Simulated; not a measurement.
## What is wrong with this input? (InGaAs₂)

The input below was meant for crystalline InGaAs₂, with PBEsol, plane waves and PAW.

```yaml
crystal:
  lattice:
    - [3.9956669222, 2.3068993732, 13.0400803385]
    - [-3.9956669222, 2.3068993732, 13.0400803385]
    - [0.0, -4.6137987462, 13.0400803385]
  atoms:
    - { symbol: In, position: [0.624858, 0.624858, 0.624858] }
    - { symbol: Ga, position: [0.124789, 0.124789, 0.124789] }
    - { symbol: As, position: [0.00475, 0.00475, 0.00475] }
    - { symbol: As, position: [0.495604, 0.495604, 0.495604] }
basis:
  ecutwfc: 420
kpoints:
  mp_grid: { grid: [3, 3, 3] }
hamiltonian:
  xc: pbesol
scf:
  occupations: { method: gaussian, width: 0.1 }
  max_iter: 74
output:
  forces: true
  stress: true
  eigenvalues: true
```

Command:

```bash
dft run input.yaml --threads 1 --pin off --max-ram 2560MiB --backend cpu --events-out ev --progress --plain --runs-dir out
```

The program printed (HF is the Harris–Foulkes energy, dr2 the density residual in eV):

```text
Crystal: 4 atoms, lattice volume = 721.190 Å³
Basis set: ecut = 420 eV, 14149 PW (Γ), FFT grids on a1−a3, a2−a3, a3, exchange–correlation on 108×108×192 points (8 copies of the dense FFT grid, shifted against one another)
Bands: 34, of which v1, the nominal top of the filled ones, is band 28 counted from 1 (27 counted from 0)
Symmetry: 6 space group operations
Space group: R3m (ITA 160), of the structure as read, at distance tolerance 9.0e-5 Å
k-points: 6 of 27 (time reversal used)
PAW frozen core: In, regenerated for the run's functional, and the local potential with it (the file was generated under x = pbe(κ = 0.804, μ = 0.2195), c = pbe(β = 0.0667))
PAW frozen core: Ga, regenerated for the run's functional, and the local potential with it (the file was generated under x = pbe(κ = 0.804, μ = 0.2195), c = pbe(β = 0.0667))
PAW frozen core: As, regenerated for the run's functional, and the local potential with it (the file was generated under x = pbe(κ = 0.804, μ = 0.2195), c = pbe(β = 0.0667))
Initial density: superposition of atomic densities, corrected by the library's trained network
SCF iter   1: HF=-18883.760669 eV  Δρ=2.29e-2  dr2=3.33e1
SCF iter   2: HF=-18916.823275 eV  Δρ=4.37e-2  dr2=1.33e2  recentre
SCF iter   3: HF=-18887.590310 eV  Δρ=3.26e-2  dr2=6.04e1
SCF iter   4: HF=-18886.432550 eV  Δρ=2.92e-2  dr2=5.08e1
   ...
SCF iter  23: HF=-18882.167864 eV  Δρ=7.56e-6  dr2=9.69e-7
SCF iter  24: HF=-18882.167864 eV  Δρ=2.65e-6  dr2=3.92e-7
SCF iter  25: F=-18882.167864 eV  HF=-18882.167864 eV  Δρ=1.30e-6  dr2=4.26e-8
SCF 1 converged in 25 iterations: F = -18882.167864 eV  dr2 = 4.26e-8
SCF converged after 25 iterations
Free energy (F): -18882.167864 eV
E sigma→0 (E₀):  -18882.057861 eV
Entropy (-TS):   -0.220006 eV (-55.002 meV/atom)
Fermi energy:    -2.374670 eV
--- Forces (eV/Å), atoms counted from 1 ---
  atom   1  In     0.00000000     0.00000000     0.06830103
  atom   2  Ga     0.00000000    -0.00000000    -0.10216043
  atom   3  As    -0.00000000     0.00000000     0.02792056
  atom   4  As    -0.00000000     0.00000000     0.00594477
--- Stress (GPa, compression-positive) ---
       -0.787437      -0.000000       0.000000
       -0.000000      -0.787437      -0.000000
        0.000000      -0.000000      -0.831884
  P = ⅓ Tr σ = -0.8023 GPa (-8.023 kbar)
```

Task: What is the cause?
A. Lattice vectors in bohr read as angstrom
B. Too few SCF iterations allowed
C. A smearing that washes the moments out
D. An atom listed twice
E. A cutoff meant in rydberg typed as eV

Result: A. Every length is 1.89 times too long, so the atoms are nearly free. The cure is the vectors in angstrom.

Mended input, as a difference (which also takes the mesh and iteration limit of the reference run):

```diff
 crystal:
   lattice:
-    - [3.9956669222, 2.3068993732, 13.0400803385]
-    - [-3.9956669222, 2.3068993732, 13.0400803385]
-    - [0.0, -4.6137987462, 13.0400803385]
+    - [2.1144150349, 1.2207580896, 6.9005105933]
+    - [-2.1144150349, 1.2207580896, 6.9005105933]
+    - [0.0, -2.4415161791, 6.9005105933]
 kpoints:
-  mp_grid: { grid: [3, 3, 3] }
+  mp_grid: { grid: [12, 12, 12] }
 scf:
-  max_iter: 74
```

The mended run converges, with a pressure of -2.68 GPa, a largest force of 0.042 eV/Å, no gap. The faulty run's energy lay 3.37 eV per atom higher.

The mended run took 37 s on 1 thread of Intel(R) Xeon(R) 6975P-C (Granite Rapids) (shared host), peak memory 0.79 GiB.